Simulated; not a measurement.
RuRh: clamped-ion strain scan

All numbers below come from an electronic-structure code, DFT LDA, scalar-relativistic, plane waves, PAW. Settings: plane waves to 420 eV, k-mesh 21×21×12 (Γ-centred), Gaussian smearing 0.15 eV. No spin polarisation. Energies are free energies at this smearing, counted from the undisturbed cell; pressure is positive in compression.

The undisturbed cell (as given, not relaxed at this level; it stands at -11.7 GPa, and it needn't be the usual structure):

```yaml
crystal:
  lattice:
    - [2.70942, 0.00000, 0.00000]
    - [-1.35471, 2.34642, 0.00000]
    - [0.00000, 0.00000, 4.29837]
  atoms:
    - { symbol: Ru, position: [0.00000, 0.00000, 0.50000] }
    - { symbol: Rh, position: [0.66667, 0.33333, 0.00000] }
```

The cell is strained by ε times the Voigt pattern (0, 1, 0, 0, 0, 0) (xx, yy, zz, yz, xz, xy; engineering shear) with fractional coordinates fixed. The cell is metallic on the mesh throughout. At -12 GPa the given cell is far from its own equilibrium, so these figures belong to a strongly strained crystal.

```tsv
ε	ΔE (meV/atom)	stress summed along the pattern (GPa, tension positive)	pressure (GPa)
-0.0400	-2.1	-12.10	1.4
-0.0200	-11.3	0.97	-5.7
0.0000	0.0	11.94	-11.7
0.0300	48.0	24.94	-19.1
```

Time and hardware: 4 of the runs behind this (LDA single point; inputs of 2 atoms) took 9 to 31 s of wall time each, on one thread (processor not recorded). The program was a development build.
